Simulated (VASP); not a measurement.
## ZrO2: single point with LDA

ZrO2:

```
CELL_PARAMETERS angstrom
-1.06463 2.12927 2.12927
2.12927 -1.06463 2.12927
2.12927 2.12927 -1.06463
ATOMIC_POSITIONS crystal
Zr 0.00000 0.00000 0.00000
O 0.25000 0.25000 0.25000
O 0.75000 0.75000 0.75000
```

Measurements of this composition are mostly on another form, of space group No. 14.

* Program: VASP 6.6.1
* Task: single point
* Functional: LDA
* Potentials or basis: VASP PAW LDA potentials, release 64 (Zr_sv, O)
* Cutoff: 520 eV
* k mesh: 8 × 8 × 8
* Occupations: gaussian, width 0.05 eV
* Spin: no spin polarisation
* Dipole correction: no
* Further INCAR settings: ALGO = Normal; EDIFF = 1e-07; NBANDS = 19

```yaml
Pressure: 194.7 GPa
Largest_force: 40.482 eV/Å
Band_gap_on_the_k_mesh: none (metal or under the smearing width)
```

Forces on the atoms (eV/Å):
```
Zr    0.000   0.000   0.000
O    23.372  23.372  23.372
O   -23.372 -23.372 -23.372
```

Stress tensor (GPa, compression positive):
```
194.69 185.23 185.23
185.23 194.69 185.23
185.23 185.23 194.69
```

Levels at points of the mesh, in eV from the Fermi level:
```
           k point  band 10  band 11  band 12  band 13  band 14  band 15
(0.00, 0.00, 0.00)    -7.29    -7.29     0.69     1.09     1.26     1.26
(0.50, 0.00, 0.00)    -8.28    -7.52    -0.70    -0.44     0.95     3.18
(0.50, 0.50, 0.00)    -8.66    -7.50    -1.03     1.18     2.17     3.52
(0.50, 0.50, 0.50)    -7.25    -7.25    -0.17     0.50     0.50     4.70
```

Wall time 23 s on 1 thread of Intel(R) Xeon(R) Platinum 8375C CPU @ 2.90GHz (Ice Lake) (shared host), peak memory 0.15 GiB.

Caveat: the pressure on the cell as given is tens of GPa; forces of over 1 eV/Å show positions far from the minimum, so gaps and moduli don't describe the material at rest.
